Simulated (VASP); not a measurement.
# FeSi2 (Linzhiite) (P4/mmm) in VASP: further runs

One crystal, FeSi2 (Linzhiite), is run at these levels: r2SCAN; tasks: single point.

Program: VASP 6.6.1. These are calculated values, not measurements. Logs are shortened: lines on timing, memory, paths and dates and some standing lists are left out, and cuts for length are marked.

**1. Starting point**

The structure is tetragonal, space group P4/mmm (No. 123). The conventional cell has a = 2.684 Å, b = 2.684 Å, c = 5.128 Å, α = 90.00°, β = 90.00°, γ = 90.00°. Around Fe (site symmetry 4/mmm) lie 8 Si at 2.35 Å and 4 Fe at 2.68 Å. Si (site symmetry 4mm) has 4 Fe at 2.35 Å and 5 Si at 2.36 to 2.68 Å as nearest neighbours.

**2. Single point, r2SCAN, collinear spin, ferromagnetic start**

Input file INCAR:

```
  PREC = Accurate
  ENCUT = 450
  EDIFF = 1E-6
  ISMEAR = 0
  SIGMA = 0.05
  LREAL = False
  LASPH = True
  NELM = 100
  ALGO = Normal
  ISIF = 2
  LWAVE = False
  LCHARG = False
  ISPIN = 2
  MAGMOM = 3 0 0
  LORBIT = 11
  LMAXMIX = 4
  METAGGA = R2SCAN
  LMIXTAU = True
  NBANDS = 19
  ADDGRID = False
```

Input file KPOINTS:

```
regular mesh
0
Gamma
  3 3 2
```

Input file POSCAR:

```
FeSi2
1.0
    2.6840000000      0.0000000000      0.0000000000
    0.0000000000      2.6840000000      0.0000000000
    0.0000000000      0.0000000000      5.1280000000
Fe Si
1 2
Direct
    0.0068590000      0.0204640000     -0.0048590000
    0.4922930000      0.4837960000      0.7126410000
    0.5107380000      0.4855670000      0.2782310000
```

Potentials or basis: VASP PAW PBE potentials, release 64 (Fe, Si).

Run with:

```sh
> cat potpaw_PBE.64/Fe/POTCAR potpaw_PBE.64/Si/POTCAR > POTCAR
> mpirun -np 1 vasp_std > vasp.out
```

OUTCAR:

```text
PREC = Accurate
   ENCUT = 450
   EDIFF = 1E-6
   ISMEAR = 0
   LREAL = False
   LASPH = True
   NELM = 100
   ISIF = 2
   ISPIN = 2
   LORBIT = 11
   METAGGA = R2SCAN

 Found     10 irreducible k-points:

 Following reciprocal coordinates:
            Coordinates               Weight
  0.000000  0.000000  0.000000      1.000000
  0.333333  0.000000  0.000000      2.000000
  0.000000  0.333333  0.000000      2.000000
  0.333333  0.333333  0.000000      2.000000
 -0.333333  0.333333  0.000000      2.000000
  0.000000  0.000000  0.500000      1.000000
   k-points           NKPTS =     10   k-points in BZ     NKDIM =     10   number of bands    NBANDS=     19
   number of dos      NEDOS =    301   number of ions     NIONS =      3
   total plane-waves  NPLWV =  14400
   dimension x,y,z NGX =    20 NGY =   20 NGZ =   36
   dimension x,y,z NGXF=    40 NGYF=   40 NGZF=   72
   ions per type =               1   2
   NGX,Y,Z   is equivalent  to a cutoff of  12.39, 12.39, 11.67 a.u.
   NGXF,Y,Z  is equivalent  to a cutoff of  24.78, 24.78, 23.34 a.u.
 SYSTEM =  unknown system
   PREC   = accura    normal or accurate (medium, high low for compatibility)
   ISTART =      0    job   : 0-new  1-cont  2-samecut
   ICHARG =      2    charge: 1-file 2-atom 10-const
   ISPIN  =      2    spin polarized calculation?
   LNONCOLLINEAR =      F non collinear calculations
   LSORBIT =      F    spin-orbit coupling
   LASPH  =      T    aspherical Exc in radial PAW
   ENCUT  =  450.0 eV  33.07 Ry    5.75 a.u.   4.64  4.64  8.87*2*pi/ulx,y,z
   NELM   =    100;   NELMIN=  2; NELMDL= -5     # of ELM steps
   EDIFF  = 0.1E-05   stopping-criterion for ELM
[... 8 lines left out ...]
   TEBEG  =    0.0;   TEEND  =   0.0 temperature during run
   PSTRESS=    0.0 pullay stress
   NELECT =      16.0000    total number of electrons
   NUPDOWN=      -1.0000    fix difference up-down
   EMIN   =  10.00;   EMAX   =-10.00  energy-range for DOS
   EFERMI =   0.00;   METHOD = LEGACY
   ISMEAR =     0;   SIGMA  =   0.05  broadening in eV -4-tet -1-fermi 0-gaus
   EFERMI_NEDOS =   21; number of points for ismear=-14 and -15
   IALGO  =     38    algorithm
   IMIX   =      4    mixing-type and parameters
     AMIX     =   0.40;   BMIX     =  1.00
     AMIX_MAG =   1.60;   BMIX_MAG =  1.00
  volume/ion in A,a.u.               =      12.31        83.10
  Fermi-wavevector in a.u.,A,eV,Ry     =   1.238636  2.340683 20.874330  1.534220
  Thomas-Fermi vector in A             =   2.373153
   LORBIT       =     11    0 simple, 1 ext, 2 COOP (PROOUT), +10 PAW based schemes
   METAGGA = R2SCAN    functional components
   LHFCALC =     F    Hartree Fock is set to
   AEXX    =    0.0000 exact exchange contribution
   IVDW    =     0    specifies the selected vdW correction
   LEPSILON=     F    determine dielectric tensor
   LRPA    =     F    only Hartree local field effects (RPA)
 spin polarized calculation
 Gauss-broadening in eV      SIGMA  =   0.05
  energy-cutoff  :      450.00
  volume of cell :       36.94
 maximum number of plane-waves:       821
 NGX is ok and might be reduce to    18
   NGX =  9   NGY =  9   NGZ = 17

 number of electron      15.9999997 magnetization       0.4440047

 Free energy of the ion-electron system (eV)
  ---------------------------------------------------
  ext. energy  EPLUGINS =         0.00000000
  ---------------------------------------------------
  free energy    TOTEN  =       -32.34622094 eV

  energy without entropy =      -32.34622092  energy(sigma->0) =      -32.34622093

 E-fermi :   9.6931     XC(G=0): -12.8250

 val. band max:        9.5181449599   @ k =   0.3333   0.0000   0.0000
 cond. band min:       9.8672519455   @ k =   0.3333   0.3333   0.0000
 fundamental gap:      0.3491069856
 Fermi energy:         9.6931495547

 spin component 1

 k-point     1 :       0.0000    0.0000    0.0000
  band No.  band energies     occupation
      1      -4.7198      1.00000
      2       0.3891      1.00000
      3       1.5356      1.00000
      4       6.0782      1.00000
      5       7.7253      1.00000
      6       8.3026      1.00000
[... 11 lines left out ...]
     18      21.9383      0.00000
     19      25.3055      0.00000
[... 89 lines left out ...]
 k-point     6 :       0.0000    0.0000    0.5000
  band No.  band energies     occupation
      1      -3.4401      1.00000
      2      -3.0464      1.00000
      3       5.5924      1.00000
      4       6.0976      1.00000
      5       7.1335      1.00000
      6       8.2543      1.00000
[... 11 lines left out ...]
     18      26.9737      0.00000
     19      27.0805      0.00000

 [... further k-points ...]

 spin component 2

 k-point     1 :       0.0000    0.0000    0.0000
  band No.  band energies     occupation
      1      -4.7308      1.00000
      2       0.3008      1.00000
      3       1.6108      1.00000
      4       7.1327      1.00000
      5       8.4142      1.00000
      6       8.6208      1.00000
[... 11 lines left out ...]
     18      21.9611      0.00000
     19      25.3427      0.00000
[... 89 lines left out ...]
 k-point     6 :       0.0000    0.0000    0.5000
  band No.  band energies     occupation
      1      -3.3753      1.00000
      2      -3.1551      1.00000
      3       5.9913      1.00000
      4       7.1166      1.00000
      5       7.1608      1.00000
      6       8.5618      1.00000
[... 11 lines left out ...]
     18      26.9898      0.00000
     19      27.0963      0.00000

 [... further k-points ...]

------------------------ aborting loop because EDIFF is reached ----------------------------------------

  FORCE on cell =-STRESS in cart. coord.  units (eV):
  Direction    XX          YY          ZZ          XY          YZ          ZX
  --------------------------------------------------------------------------------------
  -------------------------------------------------------------------------------------
  Total        1.4884523      1.4622465     -2.1982726      0.0445928     -0.0322559     -0.2588523
  in kB       64.5553819     63.4188161    -95.3408649      1.9340261     -1.3989637    -11.2266328
  external PRESSURE =      10.8777777 kB  Pullay stress =       0.0000000 kB

 VOLUME and BASIS-vectors are now :
 -----------------------------------------------------------------------------
  energy-cutoff  :      450.00
  volume of cell :       36.94
      direct lattice vectors                 reciprocal lattice vectors
     2.684000000  0.000000000  0.000000000     0.372578241  0.000000000  0.000000000
     0.000000000  2.684000000  0.000000000     0.000000000  0.372578241  0.000000000
     0.000000000  0.000000000  5.128000000     0.000000000  0.000000000  0.195007800

 POSITION                                       TOTAL-FORCE (eV/Angst)
 -----------------------------------------------------------------------------------
      0.01841      0.05493      5.10308        -0.119323     -0.767937      0.037901
      1.32131      1.29851      3.65442         0.162541      0.396701      1.242947
      1.37082      1.30326      1.42677        -0.043219      0.371236     -1.280848
 -----------------------------------------------------------------------------------
    total drift:                               -0.000263     -0.000177      0.000922

  FREE ENERGIE OF THE ION-ELECTRON SYSTEM (eV)
  ---------------------------------------------------
  free  energy   TOTEN  =       -32.3462209361 eV

  energy  without entropy=      -32.3462209161  energy(sigma->0) =      -32.34622093

 total charge

# of ion       s       p       d       tot
------------------------------------------
    1        0.456   0.680   6.617   7.752
    2        0.733   0.931   0.000   1.664
    3        0.732   0.930   0.000   1.663
--------------------------------------------------
tot          1.921   2.541   6.617  11.079

 magnetization (x)

# of ion       s       p       d       tot
------------------------------------------
    1       -0.003  -0.016   0.488   0.469
    2       -0.004  -0.005   0.000  -0.009
    3       -0.004  -0.005   0.000  -0.008
--------------------------------------------------
tot         -0.010  -0.026   0.488   0.452
```

OSZICAR:

```text
N       E                     dE             d eps       ncg     rms          rms(c)
DAV:   1     0.459167065232E+02    0.45917E+02   -0.62832E+03   760   0.757E+02
DAV:   2    -0.317842776104E+02   -0.77701E+02   -0.67916E+02   813   0.175E+02
DAV:   3    -0.351547932014E+02   -0.33705E+01   -0.32750E+01   924   0.402E+01
DAV:   4    -0.352037824392E+02   -0.48989E-01   -0.48913E-01   862   0.442E+00
DAV:   5    -0.352046928798E+02   -0.91044E-03   -0.91035E-03   971   0.693E-01    0.186E+01
DAV:   6    -0.378142484348E+02   -0.26096E+01   -0.19350E+01   920   0.877E+01    0.241E+01
DAV:   7    -0.320735219247E+02    0.57407E+01   -0.11586E+01   986   0.658E+01    0.684E+00
DAV:   8    -0.322660730282E+02   -0.19255E+00   -0.54261E-01  1022   0.619E+00    0.388E+00
DAV:   9    -0.323094796484E+02   -0.43407E-01   -0.62528E-02  1008   0.383E+00    0.195E+00
DAV:  10    -0.323369448251E+02   -0.27465E-01   -0.43361E-02   986   0.336E+00    0.717E-01
DAV:  11    -0.323452890391E+02   -0.83442E-02   -0.10367E-02  1031   0.141E+00    0.371E-01
DAV:  12    -0.323459603061E+02   -0.67127E-03   -0.98022E-04  1027   0.353E-01    0.159E-01
DAV:  13    -0.323461459382E+02   -0.18563E-03   -0.14104E-04  1102   0.155E-01    0.720E-02
DAV:  14    -0.323462131140E+02   -0.67176E-04   -0.36182E-05  1066   0.746E-02    0.243E-02
DAV:  15    -0.323462200955E+02   -0.69815E-05   -0.85086E-06   949   0.364E-02    0.958E-03
DAV:  16    -0.323462209361E+02   -0.84060E-06   -0.81036E-07   478   0.113E-02
   1 F= -.32346221E+02 E0= -.32346221E+02  d E =-.199374E-07  mag=     0.4444
```

stdout:

```text
POSCAR found type information on POSCAR FeSi
 POSCAR found :  2 types and       3 ions
 scaLAPACK will be used
 -----------------------------------------------------------------------------
|                                                                             |
|                                                                             |
|     You enforced a specific xc type in the INCAR file but a different       |
|     I HOPE YOU KNOW WHAT YOU ARE DOING!                                     |
|                                                                             |
 -----------------------------------------------------------------------------

 LDA part: xc-table for (None), standard interpolation
 POSCAR, INCAR and KPOINTS ok, starting setup
 FFT: planning ... GRIDC
 FFT: planning ... GRID_SOFT
 FFT: planning ... GRID
 WAVECAR not read
 entering main loop
```

It took 24 s on 1 thread of Intel Xeon 6975P-C (Granite Rapids), shared host; peak memory 0.16 GiB.

The run converged, but some of its settings lie outside the range that counts as converged, so its numbers aren't taken as properties of the crystal.

What came out:

| Quantity | Value |
| --- | --- |
| Free energy | -32.3462 eV |
| Pressure | 1.1 GPa |
| Largest force | 1.334 eV/Å |
| Band gap on the k mesh | none (metal or under the smearing width) |
| Net moment | 0.44 μB per cell |
| Site moments | Fe +0.47; Si -0.01 μB |
| Valence electrons inside the program's atomic spheres | Fe 7.75; Si 1.66 |

Caveat: the k mesh is coarse (spacing up to 0.78 Å⁻¹), so the values aren't converged; the PAW data sets were made with another functional, which shifts forces and pressure a little.

**3. Single point, r2SCAN, collinear spin, ferromagnetic start**

Changes to INCAR since step 2:

```diff
@@ -1,3 +1,3 @@
   PREC = Accurate
-  ENCUT = 450
+  ENCUT = 550
   EDIFF = 1E-6
```

KPOINTS is that of step 2.

Input file POSCAR:

```
FeSi2
1.0
    2.6840000000      0.0000000000      0.0000000000
    0.0000000000      2.6840000000      0.0000000000
    0.0000000000      0.0000000000      5.1280000000
Fe Si
1 2
Direct
    0.0000000000      0.0000000000      0.0000000000
    0.5000000000      0.5000000000      0.7300000000
    0.5000000000      0.5000000000      0.2700000000
```

Potentials or basis: VASP PAW PBE potentials, release 64 (Fe, Si).

Run with:

```sh
> cat potpaw_PBE.64/Fe/POTCAR potpaw_PBE.64/Si/POTCAR > POTCAR
> mpirun -np 1 vasp_std > vasp.out
```

Run time: 20 s. Hardware: 1 thread of Intel Xeon 6975P-C (Granite Rapids), shared host; peak memory 0.18 GiB.

The run converged, but some of its settings lie outside the range that counts as converged, so its numbers aren't taken as properties of the crystal.

Results:

```yaml
Free_energy: -32.4119 eV
Pressure: 2.0 GPa
Largest_force: 0.856 eV/Å
Band_gap_on_the_k_mesh: none (metal or under the smearing width)
Net_moment: 0.44 μB per cell
Site_moments: Fe +0.46; Si -0.01 μB
Valence_electrons_inside_the_program's_atomic_spheres: Fe 7.87; Si 1.65
```

Caveat: the k mesh is coarse (spacing up to 0.78 Å⁻¹), so the values aren't converged; the PAW data sets were made with another functional, which shifts forces and pressure a little.

**4. Single point, r2SCAN, collinear spin, ferromagnetic start**

INCAR is that of step 3.

KPOINTS is that of step 3.

Input file POSCAR:

```
FeSi2
1.0
    2.6840000000      0.0000000000      0.0000000000
    0.0000000000      2.6840000000      0.0000000000
    0.0000000000      0.0000000000      5.1280000000
Fe Si
1 2
Direct
    0.0068590000      0.0204640000     -0.0048590000
    0.4922930000      0.4837960000      0.7126410000
    0.5107380000      0.4855670000      0.2782310000
```

Run with:

```sh
> cat potpaw_PBE.64/Fe/POTCAR potpaw_PBE.64/Si/POTCAR > POTCAR
> mpirun -np 1 vasp_std > vasp.out
```

It took 26 s on 1 thread of Intel Xeon 6975P-C (Granite Rapids), shared host; peak memory 0.18 GiB.

These settings aren't checked as converged: the numbers below hold their error.

Results:

- Free energy: -32.3459 eV
- Pressure: 1.1 GPa
- Largest force: 1.334 eV/Å
- Band gap on the k mesh: none (metal or under the smearing width)
- Net moment: 0.44 μB per cell
- Site moments: Fe +0.47; Si -0.01 μB
- Valence electrons inside the program's atomic spheres: Fe 7.75; Si 1.66

Caveat: the k mesh is coarse (spacing up to 0.78 Å⁻¹), so the values aren't converged; the PAW data sets were made with another functional, which shifts forces and pressure a little.

**5. Single point, r2SCAN, collinear spin, ferromagnetic start**

Changes to INCAR since step 4:

```diff
@@ -1,3 +1,3 @@
   PREC = Accurate
-  ENCUT = 550
+  ENCUT = 400
   EDIFF = 1E-6
```

Input file KPOINTS:

```
regular mesh
0
Gamma
  4 4 2
```

Input file POSCAR:

```
FeSi2
1.0
    2.6840000000      0.0000000000      0.0000000000
    0.0000000000      2.6840000000      0.0000000000
    0.0000000000      0.0000000000      5.1280000000
Fe Si
1 2
Direct
    0.0000000000      0.0000000000      0.0000000000
    0.5000000000      0.5000000000      0.7300000000
    0.5000000000      0.5000000000      0.2700000000
```

Run with:

```sh
> cat potpaw_PBE.64/Fe/POTCAR potpaw_PBE.64/Si/POTCAR > POTCAR
> mpirun -np 1 vasp_std > vasp.out
```

It took 25 s on 1 thread of Intel Xeon 6975P-C (Granite Rapids), shared host; peak memory 0.15 GiB.

These settings aren't checked as converged: the numbers below hold their error.

Results:

* Free energy: -32.3838 eV
* Pressure: 0.1 GPa
* Largest force: 0.030 eV/Å
* Band gap on the k mesh: none (metal or under the smearing width)
* Net moment: 0.38 μB per cell
* Site moments: Fe +0.43; Si -0.01 μB
* Valence electrons inside the program's atomic spheres: Fe 7.89; Si 1.64

Caveat: the k mesh is coarse (spacing up to 0.61 Å⁻¹), so the values aren't converged; the PAW data sets were made with another functional, which shifts forces and pressure a little.

**6. The reference run**

An earlier run on the cell as given: functional PBEsol; potentials or basis VASP PAW PBE potentials, release 64 (Fe, Si); cutoff 520 eV; k mesh 10 × 10 × 5; occupations fermi-dirac, width 0.05 eV; collinear spin, ferromagnetic start; starting moments [3.0, 0.0, 0.0] μB.

* Pressure: -1.2 GPa
* Largest force: 0.272 eV/Å
* Band gap on the k mesh: none (metal or under the smearing width)
* Net moment: 0.00 μB per cell
* Valence electrons inside the program's atomic spheres: Fe 7.88; Si 1.63
